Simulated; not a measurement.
A plane-wave DFT run (scalar-relativistic PAW potentials unless the input names others): input and command.

```yaml
crystal:
  lattice:
    - [3.1877281262, 0.0, 0.0]
    - [-1.5938640631, 2.7606535377, 0.0]
    - [0.0, 0.0, 27.8430169302]
  atoms:
    - { symbol: Xx, position: [0.6666666667, 0.3333333333, 0.2693673613] }
    - { symbol: Mg, position: [0.3333333333, 0.6666666667, 0.3618169674] }
    - { symbol: Mg, position: [0.6666666667, 0.3333333333, 0.4537751969] }
    - { symbol: Mg, position: [0.3333333333, 0.6666666667, 0.5462248031] }
    - { symbol: Mg, position: [0.0, 0.0, 0.6386744092] }
    - { symbol: Mg, position: [0.3333333333, 0.6666666667, 0.7306326387] }
basis:
  ecutwfc: 420
kpoints:
  mp_grid: { grid: [12, 12, 1] }
hamiltonian:
  xc: pbe
scf:
  occupations: { method: gaussian, width: 0.1 }
  max_iter: 60
output:
  forces: true
  eigenvalues: true
  stress: true
efield:
  axis: 3
  dipole_correction: true
  ramp_width: 0.04
```

```bash
dft run input.yaml --threads 1 --pin off --max-ram 3072MiB --backend cpu --events-out ev --progress --plain --runs-dir out
```

Question: What will the program do with this input?

Answer: The program refuses it, because of an unknown element (crystal.atoms[0].symbol: "Mg" → "Xx"). With the sound run's settings it is accepted.

Abridged log:
```
Error: YAML parse error: error: line 7 column 17: `Xx` is not an element symbol (H … Og, case-exact)
 --> <input>:7:17
  |
5 |     - [0.0, 0.0, 27.8430169302]
6 |   atoms:
7 |     - { symbol: Xx, position: [0.6666666667, 0.3333333333, 0.2693673613] }
  |                 ^ `Xx` is not an element symbol (H … Og, case-exact)
8 |     - { symbol: Mg, position: [0.3333333333, 0.6666666667, 0.3618169674] }
9 |     - { symbol: Mg, position: [0.6666666667, 0.3333333333, 0.4537751969] }
  |
```